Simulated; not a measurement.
**RbBr (Fm-3m): a volume series of phonon spectra**

Which modes of RbBr drive its thermal expansion?

Measurements to reproduce:
- volume expansion coefficient 117 1e-6/K near room temperature (given in “Descriptors for thermal expansion in solids”, 2017, arXiv:1701.03966)

Main program and level: unnamed code; DFT PBE, scalar-relativistic, plane waves, PAW.

Most raw output is cut from this account.

The database entry behind the starting cell differs from later determinations by our own check (about 0.5 % short), so it need not match the best structure at ambient conditions.

### Step 1. The starting structure

Symmetry: Fm-3m, No. 225, cubic system. The conventional cell has a = 6.854 Å, b = 6.854 Å, c = 6.854 Å, α = 90.00°, β = 90.00°, γ = 90.00°. Rb has 6 Br at 3.43 Å nearest. Nearest to Br lie 6 Rb at 3.43 Å. Farther neighbours and most contacts between anions are not listed.

Coordinates:

```cif
data_structure
_symmetry_space_group_name_H-M 'Fm-3m'
_symmetry_Int_Tables_number 225
_cell_length_a 6.8540
_cell_length_b 6.8540
_cell_length_c 6.8540
_cell_angle_alpha 90.000
_cell_angle_beta 90.000
_cell_angle_gamma 90.000
_cell_volume 321.98
loop_
_atom_site_label
_atom_site_type_symbol
_atom_site_symmetry_multiplicity
_atom_site_Wyckoff_symbol
_atom_site_fract_x
_atom_site_fract_y
_atom_site_fract_z
_atom_site_occupancy
Rb1 Rb 4 a 0.00000 0.00000 0.00000 1
Br1 Br 4 b 0.50000 0.00000 0.00000 1
```

### Step 2. Probe on a coarse mesh

A cheap single point shows whether the cell is a metal or an insulator and how far it is from rest; that sets the k-mesh and the occupations of what follows.

Input file input.yaml:

```yaml
crystal:
  lattice:
    - [0.0, 3.427, 3.427]
    - [3.427, 0.0, 3.427]
    - [3.427, 3.427, 0.0]
  atoms:
    - { symbol: Rb, position: [0.0, 0.0, 0.0] }
    - { symbol: Br, position: [0.5, 0.5, 0.5] }
kpoints:
  mp_grid: { grid: [4, 4, 4] }
hamiltonian:
  xc: pbe
scf:
  occupations: { method: gaussian, width: 0.1 }
output:
  forces: true
  stress: true
  eigenvalues: true
```

Launch:

```sh
$ dft run input.yaml --threads 2 --pin off --max-ram 5120MiB --backend cpu --events-out ev --progress --plain --runs-dir out
```

Run time: 1.1 s. Hardware: 2 threads of Arm Neoverse V1, shared host; peak memory 0.29 GiB; 1.5 s of CPU time.

A gap read on the k-mesh alone can miss the band edges.

Numbers from this step:

| Item | Value |
| --- | --- |
| pressure | 1.003 GPa |
| gap on the k-mesh | 4.365 eV |
| volume per atom | 40.25 Å³ |

The start is under 1.0 GPa at this level and looks like an insulator or semiconductor on this mesh.

### Step 3. Relaxation

Phonons are second derivatives about a minimum, so cell and atoms are relaxed first, inside the symmetry of the start.

input.yaml, the sections that differ from step 2:

```yaml
kpoints:
  mp_grid: { grid: [6, 6, 6] }
scf:
  occupations: { method: gaussian, width: 0.02 }
relax:
  adjacent_minimum: "off"
  f_tol: 0.005
  max_steps: 80
  cell: { stress_tol: 0.05 }
# crystal, hamiltonian, output: as in step 2
```

Elapsed: 3.6 s, on 2 threads; peak memory 0.32 GiB; 6.8 s of CPU time.

The steps of the relaxation:

```tsv
step	energy less that of the first step (eV)	largest force component (eV/Å)	pressure (GPa)	volume (Å³)
1	0.0000	0.0000	1.00	80.50
2	-0.0120	0.0000	0.51	83.08
3	-0.0170	0.0000	0.06	85.99
4	-0.0171	0.0000	0.00	86.39
5*	-0.0172	0.0000	0.00	86.39
```

Relaxation steps marked * repeat the geometry before them on a plane-wave basis chosen anew for their cell, so energy and pressure can jump there.

The run keeps the 48 symmetry operations that it works with, so distortions that break them were not tested.

```tsv
conventional cell, symmetrised	before	after	change
a (Å)	6.854	7.017	+2.4 %
b (Å)	6.854	7.017	+2.4 %
c (Å)	6.854	7.017	+2.4 %
volume (Å³/atom)	40.25	43.19	+7.3 %
```

Final coordinates:

```xyz
2
Lattice="0.0000 3.5087 3.5087 3.5087 0.0000 3.5087 3.5087 3.5087 0.0000" Properties=species:S:1:pos:R:3 pbc="T T T"
Rb    0.0000    0.0000    0.0000
Br    3.5087    3.5087    3.5087
```

This step gave:

| Quantity | Value |
| --- | --- |
| pressure | 0.002595 GPa |
| gap on the k-mesh | 4.191 eV |
| volume per atom | 43.19 Å³ |

The relaxation ends with a pressure of 0.00 GPa.

### Step 4. Relaxing to small residual forces and stress

The thresholds are tightened for a last relaxation ahead of the phonons, and where mesh or smearing change with them the cell follows.

Input file input.yaml:

```yaml
crystal:
  lattice:
    - [0.0, 3.5086791881, 3.5086791881]
    - [3.5086791881, 0.0, 3.5086791881]
    - [3.5086791881, 3.5086791881, 0.0]
  atoms:
    - { symbol: Rb, position: [0.0, 0.0, 0.0] }
    - { symbol: Br, position: [0.5, 0.5, 0.5] }
kpoints:
  mp_grid: { grid: [8, 8, 8] }
hamiltonian:
  xc: pbe
scf:
  occupations: { method: fixed }
output:
  forces: true
  stress: true
  eigenvalues: true
relax:
  adjacent_minimum: "off"
  f_tol: 0.001
  max_steps: 60
  cell: { stress_tol: 0.01 }
```

Elapsed: 2.5 s, on 2 threads; peak memory 0.34 GiB.

Little changed from the start: no atom moved by 0.005 Å and no cell edge by 0.1 %.

Numbers from this step:

```yaml
pressure: 0.002574 GPa
```

The residual pressure is 0.0026 GPa, small enough for phonons.

### Step 5. Lattice dynamics at this volume, V/V0 1

The same q-mesh and k-mesh are kept at every volume, so that much of their error can cancel in the differences.

input.yaml, the sections that differ from step 4:

```yaml
output:
  eigenvalues: true
phonons:
  method: dfpt
  dielectric: true
  rigid_motions: translations
  qmesh: [4, 4, 4]
  temperatures: { t_max: 1000, t_step: 50 }
  qpath:
    path:
      - [[0.0, 0.0, 0.0], [0.5, 0.0, 0.5], [0.625, 0.25, 0.625]]
      - [[0.375, 0.375, 0.75], [0.0, 0.0, 0.0], [0.5, 0.5, 0.5], [0.5, 0.25, 0.75], [0.5, 0.0, 0.5]]
    npoints: 10
# crystal, kpoints, hamiltonian, scf: as in step 4
# relax: removed
```

Run time: 3.4 min. Hardware: 2 threads; peak memory 1.2 GiB.

This step gave:

- Γ frequencies: 0, 0, 0, 76.14, 76.14, 76.14 cm⁻¹ (negative: imaginary)
- lowest frequency on the path: 0 cm⁻¹
- zero-point energy: 0.02361 eV/cell
- point group: m-3m
- highest frequency: 115.7 cm⁻¹
- Debye temperature from the second moment: 123 K

LO-TO term included. The phonon branches at the labelled points (cm⁻¹):

```tsv
point	branch 1	branch 2	branch 3	branch 4	branch 5	branch 6
Γ	0	0	0	76	76	116
halfway	24	24	60	77	77	92
X	33	33	59	78	78	81
halfway	36	40	58	77	79	81
U	43	54	56	73	80	80
jump to K	43	54	56	73	80	80
halfway	30	44	56	66	78	100
Γ	0	0	0	76	76	116
halfway	33	33	47	72	72	108
L	56	56	60	60	83	87
halfway	51	51	67	67	80	81
W	49	49	64	67	80	80
halfway	38	46	57	76	79	81
X	33	33	59	78	78	81
```

The phonon density of states has structure finer than the step of the table below, so its rows give means over 2.5 cm⁻¹, whole bins alone (the curve runs from 0.5 to 116 cm⁻¹). Peaks (cm⁻¹: height): 54.50: 0.121, 61.50: 0.154, 77.50: 0.247, 79.50: 0.297.

Tetrahedra on 16 16 16, mean over bins of 1 cm⁻¹. Table of phonon density of states by wavenumber; means over each step:

```tsv
wavenumber (cm⁻¹)	phonon density of states (1/cm⁻¹/cell)
2.5	8.9e-5
5.0	3.1e-4
7.5	9.7e-4
10.0	0.00214
12.5	0.00343
15.0	0.00543
17.5	0.00788
20.0	0.0108
22.5	0.0147
25.0	0.0193
27.5	0.0254
30.0	0.0330
32.5	0.0461
35.0	0.0580
37.5	0.0618
40.0	0.0659
42.5	0.0696
45.0	0.0748
47.5	0.0848
50.0	0.0756
52.5	0.109
55.0	0.0866
57.5	0.0450
60.0	0.0866
62.5	0.126
65.0	0.0891
67.5	0.0843
70.0	0.114
72.5	0.127
75.0	0.158
77.5	0.221
80.0	0.212
82.5	0.0586
85.0	0.0365
87.5	0.0316
90.0	0.0261
92.5	0.0223
95.0	0.0198
97.5	0.0176
100.0	0.0158
102.5	0.0140
105.0	0.0123
107.5	0.0104
110.0	0.00852
112.5	0.00613
```

Harmonic. Thermo, by row:

```tsv
T (K)	F_vib (meV/atom)	S (J/mol-atom/K)	C_V (J/mol-atom/K)
0	11.8	0	0
50	8.96	14.69	18.84
100	-2.81	29.5	23.16
150	-20.74	39.11	24.12
200	-42.9	46.11	24.48
250	-68.27	51.59	24.64
300	-96.21	56.09	24.73
350	-126.3	59.91	24.79
400	-158.2	63.22	24.82
450	-191.7	66.15	24.85
500	-226.7	68.76	24.86
550	-263	71.14	24.88
600	-300.4	73.3	24.89
650	-338.9	75.29	24.9
700	-378.4	77.14	24.9
750	-418.8	78.86	24.91
800	-460.1	80.46	24.91
850	-502.2	81.97	24.91
900	-545.1	83.4	24.92
950	-588.6	84.75	24.92
1000	-632.9	86.02	24.92
```

Phonopy on the run's constants, 15x15x15 mesh, Gaussian sigma 2.0 cm⁻¹. The modes by wavenumber; read off at these points; values in 1/cm⁻¹/cell:

```tsv
wavenumber (cm⁻¹)	Br	Rb
-5.0	0	7.5e-6
0.0	8.0e-5	9.0e-5
5.0	2.0e-4	2.1e-4
10.0	0.00113	0.00121
15.0	0.00298	0.00320
20.0	0.00529	0.00570
25.0	0.00974	0.0106
30.0	0.0163	0.0180
35.0	0.0264	0.0297
40.0	0.0299	0.0351
45.0	0.0324	0.0408
50.0	0.0340	0.0504
53.7	0.0302	0.0629
55.0	0.0268	0.0587
60.0	0.0544	0.0328
65.0	0.0549	0.0422
70.0	0.0604	0.0479
75.0	0.0882	0.0778
78.1	0.112	0.0969
80.0	0.0964	0.0820
85.0	0.0204	0.0217
90.0	0.0117	0.0132
95.0	0.00930	0.00978
100.0	0.00776	0.00788
105.0	0.00618	0.00610
110.0	0.00435	0.00418
115.0	0.00149	0.00141
120.0	1.9e-5	1.9e-5
125.0	0	0
```

Born charge (rows field, columns displacement) (e), principal values of the symmetric part by kind of site:

```tsv
atom	atoms with these values	low	middle	high	mean
Rb1	1	1.16	1.16	1.16	1.16
Br2	1	-1.16	-1.16	-1.16	-1.16
```

In full for Rb1:

```
1.16 0.00 0.00
0.00 1.16 0.00
0.00 0.00 1.16
```

ε∞:

```
2.46 0.00 0.00
0.00 2.46 0.00
0.00 0.00 2.46
```

No LO-TO term. The modes at Γ (shares of kinetic energy by element, %):

```tsv
mode	frequency (cm⁻¹)	symmetry	Rb %	Br %
1	0.0	T1u	52	48
2	0.0	T1u	52	48
3	0.0	T1u	52	48
4	76.1	T1u	48	52
5	76.1	T1u	48	52
6	76.1	T1u	48	52
```

Displacements in mode 6 (76.1 cm⁻¹), the largest set to 1:
```
Rb1  0.00 -0.93 -0.31
Br2  0.00  1.00  0.33
```

No mode is imaginary beyond numerical noise at the solved wavevectors.

### Step 6. Single point at a scaled cell, V/V0 1.015

Symmetry fixes every atom, so a single point at the scaled cell gives the energy and pressure of this member.

The cell differs from the one that the last finished run ended in (a 4.962 → 4.987 Å, b 4.962 → 4.987 Å, c 4.962 → 4.987 Å).

input.yaml, the sections that differ from step 5:

```yaml
crystal:
  lattice:
    - [0.0, 3.5261355908, 3.5261355908]
    - [3.5261355908, 0.0, 3.5261355908]
    - [3.5261355908, 3.5261355908, 0.0]
  atoms:
    - { symbol: Rb, position: [0.0, 0.0, 0.0] }
    - { symbol: Br, position: [0.5, 0.5, 0.5] }
output:
  forces: true
  stress: true
  eigenvalues: true
# kpoints, hamiltonian, scf: as in step 5
# phonons: removed
```

Run time: 1.1 s. Hardware: 2 threads; peak memory 0.32 GiB; 2.1 s of CPU time.

Numbers from this step:

- pressure: -0.1677 GPa
- gap on the k-mesh: 4.156 eV
- volume per atom: 43.84 Å³

At this level the gap is 4.16 eV on the k-mesh of the self-consistent run, which can miss the band edges.

### Step 7. Lattice dynamics at this volume, V/V0 1.015

Phonons at this volume give one point of F(V, T); meshes stay fixed along the series.

input.yaml, the sections that differ from step 6:

```yaml
output:
  eigenvalues: true
phonons:
  method: dfpt
  dielectric: true
  rigid_motions: translations
  qmesh: [4, 4, 4]
  temperatures: { t_max: 1000, t_step: 50 }
  qpath:
    path:
      - [[0.0, 0.0, 0.0], [0.5, 0.0, 0.5], [0.625, 0.25, 0.625]]
      - [[0.375, 0.375, 0.75], [0.0, 0.0, 0.0], [0.5, 0.5, 0.5], [0.5, 0.25, 0.75], [0.5, 0.0, 0.5]]
    npoints: 10
# crystal, kpoints, hamiltonian, scf: as in step 6
```

Wall time 3.5 min (2 threads); peak memory 1.3 GiB; 6.9 min of CPU time.

LO-TO term included. The phonon branches at the labelled points (cm⁻¹):

```tsv
point	branch 1	branch 2	branch 3	branch 4	branch 5	branch 6
Γ	0	0	0	73	73	114
halfway	24	24	58	74	74	91
X	33	33	60	75	75	78
halfway	36	41	58	74	76	78
U	42	54	56	70	77	77
jump to K	42	54	56	70	77	77
halfway	30	42	54	64	75	99
Γ	0	0	0	73	73	114
halfway	32	32	46	69	69	106
L	54	54	58	58	82	86
halfway	50	50	64	65	78	78
W	49	49	62	65	77	77
halfway	39	45	57	73	76	78
X	33	33	60	75	75	78
```

No mode is imaginary beyond numerical noise at the solved wavevectors. The highest zone-centre mode (no LO–TO term) moved by -3.9 % for a volume change of +1.5 %.

### Step 8. Single point at a scaled cell, V/V0 0.985

The cell differs from the one that the last finished run ended in (a 4.987 → 4.937 Å, b 4.987 → 4.937 Å, c 4.987 → 4.937 Å).

input.yaml, the sections that differ from step 7:

```yaml
crystal:
  lattice:
    - [0.0, 3.4910473368, 3.4910473368]
    - [3.4910473368, 0.0, 3.4910473368]
    - [3.4910473368, 3.4910473368, 0.0]
  atoms:
    - { symbol: Rb, position: [0.0, 0.0, 0.0] }
    - { symbol: Br, position: [0.5, 0.5, 0.5] }
output:
  forces: true
  stress: true
  eigenvalues: true
# kpoints, hamiltonian, scf: as in step 7
# phonons: removed
```

The job ended after 1.1 s (2 threads; peak memory 0.32 GiB).

The run ends at a pressure of 0.19 GPa.

### Step 9. Lattice dynamics at this volume, V/V0 0.985

input.yaml, the sections that differ from step 8:

```yaml
output:
  eigenvalues: true
phonons:
  method: dfpt
  dielectric: true
  rigid_motions: translations
  qmesh: [4, 4, 4]
  temperatures: { t_max: 1000, t_step: 50 }
  qpath:
    path:
      - [[0.0, 0.0, 0.0], [0.5, 0.0, 0.5], [0.625, 0.25, 0.625]]
      - [[0.375, 0.375, 0.75], [0.0, 0.0, 0.0], [0.5, 0.5, 0.5], [0.5, 0.25, 0.75], [0.5, 0.0, 0.5]]
    npoints: 10
# crystal, kpoints, hamiltonian, scf: as in step 8
```

It took 3.6 min on 2 threads; peak memory 1.2 GiB; 7.1 min of CPU time.

LO-TO term included. The phonon branches at the labelled points (cm⁻¹):

```tsv
point	branch 1	branch 2	branch 3	branch 4	branch 5	branch 6
Γ	0	0	0	79	79	118
halfway	24	24	63	80	80	94
X	32	32	59	82	82	85
halfway	36	40	58	80	82	85
U	43	54	57	76	82	84
jump to K	43	54	57	76	82	84
halfway	29	46	58	69	81	102
Γ	0	0	0	79	79	118
halfway	34	34	48	75	75	110
L	58	58	62	62	85	89
halfway	52	52	69	69	83	83
W	48	48	66	69	83	83
halfway	38	47	56	79	82	84
X	32	32	59	82	82	85
```

No mode is imaginary beyond numerical noise at the solved wavevectors. The highest zone-centre mode (no LO–TO term) moved by +4.0 % for a volume change of -1.5 %.

### Step 10. Single point at a scaled cell, V/V0 1.03

The cell differs from the one that the last finished run ended in (a 4.937 → 5.011 Å, b 4.937 → 5.011 Å, c 4.937 → 5.011 Å).

input.yaml, the sections that differ from step 9:

```yaml
crystal:
  lattice:
    - [0.0, 3.5434208454, 3.5434208454]
    - [3.5434208454, 0.0, 3.5434208454]
    - [3.5434208454, 3.5434208454, 0.0]
  atoms:
    - { symbol: Rb, position: [0.0, 0.0, 0.0] }
    - { symbol: Br, position: [0.5, 0.5, 0.5] }
output:
  forces: true
  stress: true
  eigenvalues: true
# kpoints, hamiltonian, scf: as in step 9
# phonons: removed
```

Wall time 1.1 s (2 threads); peak memory 0.33 GiB.

The run ends at a pressure of -0.32 GPa.

### Step 11. Phonons, V/V0 1.03

input.yaml, the sections that differ from step 10:

```yaml
output:
  eigenvalues: true
phonons:
  method: dfpt
  dielectric: true
  rigid_motions: translations
  qmesh: [4, 4, 4]
  temperatures: { t_max: 1000, t_step: 50 }
  qpath:
    path:
      - [[0.0, 0.0, 0.0], [0.5, 0.0, 0.5], [0.625, 0.25, 0.625]]
      - [[0.375, 0.375, 0.75], [0.0, 0.0, 0.0], [0.5, 0.5, 0.5], [0.5, 0.25, 0.75], [0.5, 0.0, 0.5]]
    npoints: 10
# crystal, kpoints, hamiltonian, scf: as in step 10
```

It took 3.6 min on 2 threads; peak memory 1.3 GiB; 7.2 min of CPU time.

No mode is imaginary beyond numerical noise at the solved wavevectors. The highest zone-centre mode (no LO–TO term) moved by -7.7 % for a volume change of +3.0 %.

### Step 12. Single point at a scaled cell, V/V0 0.97

The cell differs from the one that the last finished run ended in (a 5.011 → 4.912 Å, b 5.011 → 4.912 Å, c 5.011 → 4.912 Å).

input.yaml, the sections that differ from step 11:

```yaml
crystal:
  lattice:
    - [0.0, 3.4732355609, 3.4732355609]
    - [3.4732355609, 0.0, 3.4732355609]
    - [3.4732355609, 3.4732355609, 0.0]
  atoms:
    - { symbol: Rb, position: [0.0, 0.0, 0.0] }
    - { symbol: Br, position: [0.5, 0.5, 0.5] }
output:
  forces: true
  stress: true
  eigenvalues: true
  write_density: true
  write_potential: true
  elf: true
  volumetric_format: npy
# kpoints, hamiltonian, scf: as in step 11
# phonons: removed
```

The job ended after 1.5 s (2 threads; peak memory 0.33 GiB).

The run ends at a pressure of 0.39 GPa.

### Step 13. Phonons, V/V0 0.97

input.yaml, the sections that differ from step 12:

```yaml
output:
  eigenvalues: true
phonons:
  method: dfpt
  dielectric: true
  rigid_motions: translations
  qmesh: [4, 4, 4]
  temperatures: { t_max: 1000, t_step: 50 }
  qpath:
    path:
      - [[0.0, 0.0, 0.0], [0.5, 0.0, 0.5], [0.625, 0.25, 0.625]]
      - [[0.375, 0.375, 0.75], [0.0, 0.0, 0.0], [0.5, 0.5, 0.5], [0.5, 0.25, 0.75], [0.5, 0.0, 0.5]]
    npoints: 10
# crystal, kpoints, hamiltonian, scf: as in step 12
```

Elapsed: 3.5 min, on 2 threads; peak memory 1.2 GiB; 7 min of CPU time.

(Part 1 of 2 ends here.)

[Logs are printed without paths, hosts, clocks, repeated set-up lines and the standing remarks that a program may print on its own settings, such as how far it seeks lower states.]

[Hosts, paths, dates, database ids (printed as entryN), source tags and the programs' standing remarks are cut or masked in the printed files.]

[A step with changed settings may run another functional than the one named; its input shows which.]

[Of the runs on displaced cells, only some may be shown.]
